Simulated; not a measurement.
## Band structure of GdSn3

```
CELL_PARAMETERS angstrom
4.67000 0.00000 0.00000
0.00000 4.67000 0.00000
0.00000 0.00000 4.67000
ATOMIC_POSITIONS crystal
Gd 0.00000 0.00000 0.00000
Sn 0.00000 0.50000 0.50000
Sn 0.50000 0.00000 0.50000
Sn 0.50000 0.50000 0.00000
```

Atoms are numbered in the order listed.

The cell is COD entry 1523859, as deposited and not checked against the literature; nothing was relaxed.

Where the f shell is localised, expect the real compound to differ from this run without U.

Other magnetic orders may lie lower; this is the state that the run reached.

Spin–orbit coupling is left out, though it moves levels of the heavy atoms by tenths of an eV or more.

Theory: DFT, PBE, all-electron LAPW, scalar-relativistic.

Settings: a Γ-centred 9×9×9 k mesh, Fermi–Dirac smearing of 0.05 eV, basis error target 1 meV/atom, spin-polarised from start moments Gd1 7 μB, ending with a cell moment of 6.76 μB.

Points in fractions of the reciprocal vectors of this cell: Γ (0, 0, 0), X (0, 0.5, 0), M (0.5, 0.5, 0), R (0.5, 0.5, 0.5). The path joins them by straight lines in the order Γ–X–M–Γ–R–X–R–M; legs that retrace an earlier one aren't tabulated. Energies are in eV from the Fermi level.

Problem. List the spin-down levels at Γ between -5 and 4 eV.

Solution. -3.02 (×3), 0.23 (×3), 0.64, 0.72 (×3), 1.60, 1.89 (×3), 2.37 (×3), 2.49 (×2).

Problem. List the spin-up levels at X between -5 and 4 eV.

Solution. -4.90, -4.47 (×3), -4.46, -4.44 (×2), -3.98, -2.85 (×2), -2.14, -0.14 (×2), 0.04, 0.73, 1.42, 2.49, 2.62 (×2).

Problem. List the spin-down levels at M between -5 and 4 eV.

Solution. -4.74, -1.46 (×2), -0.81, -0.35, 0.08 (×2), 0.59 (×3), 0.65, 0.91, 1.34 (×2), 2.33, 2.52, 3.98.

Problem. What is the band gap?

Solution. none: bands cross the Fermi level, a metal.

Timing: the run behind this (4 atoms in its input) needed 57 s on one thread (processor not recorded). The program was a development build.
